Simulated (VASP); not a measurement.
**CaAs2Pd2 in VASP: convergence with SIGMA**

The system is CaAs2Pd2.

```xyz
5
Lattice="-2.1549 2.1549 5.1134 2.1549 -2.1549 5.1134 2.1549 2.1549 -5.1134" Properties=species:S:1:pos:R:3 pbc="T T T"
Pd    2.1549    0.0000    2.5567
Pd    0.0000    2.1549    2.5567
As    0.0000    0.0000    6.3432
As    0.0000    0.0000    3.8836
Ca    0.0000    0.0000    0.0000
```

The cell is a database's computed one.

```yaml
Program: VASP 6.6.1
Task: single point
Functional: LDA
Potentials_or_basis: VASP PAW LDA potentials, release 64 (Pd, As, Ca_sv)
Cutoff: 520 eV
k_mesh: 9 × 9 × 9
Occupations: fermi-dirac, width 0.3 eV
Spin: no spin polarisation
```

These are the settings of the first run; the series varies SIGMA, with any setting tied to it.

Hardware: 1 thread of AMD EPYC 9R45 (Zen 5) (shared host).

```csv
SIGMA,"energy less the tightest run, at zero smearing (meV/atom)",pressure (GPa),largest force (eV/Å),SCF cycles,CPU time (s),peak memory (GiB)
0.3 eV,0.39,-4.66,0.408,22,350,0.35
0.2 eV,-0.34,-5.06,0.389,18,290,0.35
0.15 eV,-0.67,-5.20,0.386,18,290,0.36
0.1 eV,-0.76,-5.29,0.383,18,290,0.35
0.05 eV,-0.32,-5.37,0.371,18,320,0.35
0.02 eV,-0.03,-5.36,0.351,22,370,0.35
0.01 eV,0.00,-5.33,0.335,18,330,0.35
```

Against the tightest run, the energy stays within 1 meV/atom from 0.3 eV on; the pressure stays within 0.1 GPa from 0.1 eV on. Not settled before the last step: the largest force (to 0.005 eV/Å). Narrower smearing needs a denser k mesh, so at a fixed mesh the narrowest width isn't the most accurate. The tightest run that finished is the yardstick and may itself not be fully converged.
